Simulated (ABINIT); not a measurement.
Crystal: NiTe2 (Melonite).

```
Te Ni
1.0
     3.86100    0.00000    0.00000
    -1.93050    3.34372    0.00000
     0.00000    0.00000    5.29700
Te Ni
2 1
Direct
  0.66667 0.33333 0.75000
  0.33333 0.66667 0.25000
  0.00000 0.00000 0.00000
```

```yaml
Program: ABINIT 10.8.3 (patched build)
Task: relaxation of cell and atoms
Functional: PBEsol
Potentials_or_basis: unnamed-code PAW PBE generated set soft_1, frozen core
Cutoff: 419 eV
k_mesh: 6 × 6 × 4
Occupations: fermi-dirac, width 0.05 eV
Spin: collinear spin, ferromagnetic start
Starting_moments: "[0.0, 0.0, 1.0] μB"
```

At the start: pressure -3.4 GPa; volume 22.79 Å³/atom.

Problem. Where does the relaxation end?

Solution. Over 13 steps the energy falls by 11.1 meV/atom and the volume is 21.81 Å³/atom (-4.3 %); space group P-3m1 (No. 164, to 0.05 Å); moment 0.00 μB per cell.

Step by step:
```tsv
step	energy change (eV)	largest force (eV/Å)	pressure (GPa)	volume (Å³)
1	0.0000	0.2887	-3.37	68.38
2	-0.0144	0.1947	-2.49	67.68
3	-0.0302	0.0814	0.14	65.80
4	-0.0305	0.0609	-0.04	65.89
5	-0.0313	0.0258	-0.28	65.97
6	-0.0325	0.0095	-0.43	65.90
7	-0.0332	0.0150	-0.29	65.66
8	-0.0333	0.0006	-0.09	65.49
9	-0.0334	0.0070	-0.01	65.45
10	-0.0334	0.0072	0.00	65.44
11	-0.0334	0.0051	0.01	65.43
12	-0.0334	0.0022	0.01	65.42
13	-0.0334	0.0002	0.00	65.42
```

Final structure:
```yaml
crystal:
  lattice:
    - [3.83120, 0.00000, 0.00000]
    - [-1.91560, 3.31791, 0.00000]
    - [0.00000, 0.00000, 5.14666]
  atoms:
    - { symbol: Te, position: [0.66667, 0.33333, 0.74920] }
    - { symbol: Te, position: [0.33333, 0.66667, 0.25080] }
    - { symbol: Ni, position: [0.00000, 0.00000, 0.00000] }
```

Caveat: small starting moments can end in a higher magnetic state in this program; the PAW data sets were made with another functional, which shifts forces and pressure a little; the atomic spheres overlap.

Run time: the PBEsol cell relaxation behind this (3 atoms in its input) took 10 min of wall time on 4 MPI ranks of Intel Xeon 6975P-C (Granite Rapids). Launch command: `mpirun --bind-to none -np 4 abinit run.abi > log 2>&1`. The host was shared, so the time is rough.
